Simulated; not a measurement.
Input of a run:

File input.yaml:

```yaml
crystal:
  lattice:
    - [-1.9008, 1.9008, 3.3893]
    - [1.9008, -1.9008, 3.3893]
    - [1.9008, 1.9008, -3.3893]
  atoms:
    - { symbol: Ba, position: [0.0, 0.0, 0.0] }
    - { symbol: O, position: [0.6093, 0.6093, 0.0] }
    - { symbol: O, position: [0.3907, 0.3907, 0.0] }
hamiltonian:
  xc: r2scan
  pseudopotentials: { kind: paw }
kpoints:
  mp_grid: { grid: [6, 6, 6] }
scf:
  occupations: { method: fermi_dirac, width: 0.05 }
  n_extra_bands: 7
output:
  forces: true
  stress: true
  eigenvalues: true
  dos: { projected: true, de: 0.05, nscf_kmesh: { grid: [9, 9, 9] } }
```

Potentials or basis: built-in PAW.

The run is started by

```sh
$ dft run input.yaml --threads 2 --pin off --max-ram 5632MiB --backend cpu --events-out ev --progress --plain --runs-dir out
```

Task: Estimate the largest force.

Result: 0.129 eV/Å.

Task: Estimate the pressure.

Result: 1.1 GPa.

Task: Predict the band gap on the k mesh.

Result: 2.69 eV, direct.

Forces on the atoms (eV/Å):
```
Ba   0.000  0.000  0.000
O    0.000  0.000 -0.129
O    0.000  0.000  0.129
```

Caveat: spin-orbit coupling is left out, which moves the levels of the heavy elements; the PAW data sets come from PBE, with cores solved anew for the run's functional, which leaves a small shift of forces and pressure. A k mesh can miss the band edges.

Time and hardware: the run behind this (3 atoms in its input) needed 4.6 s (wall time) on 2 threads of Arm Neoverse V2, with a peak memory of 0.46 GiB. The host was shared with other jobs. The program was a development build.
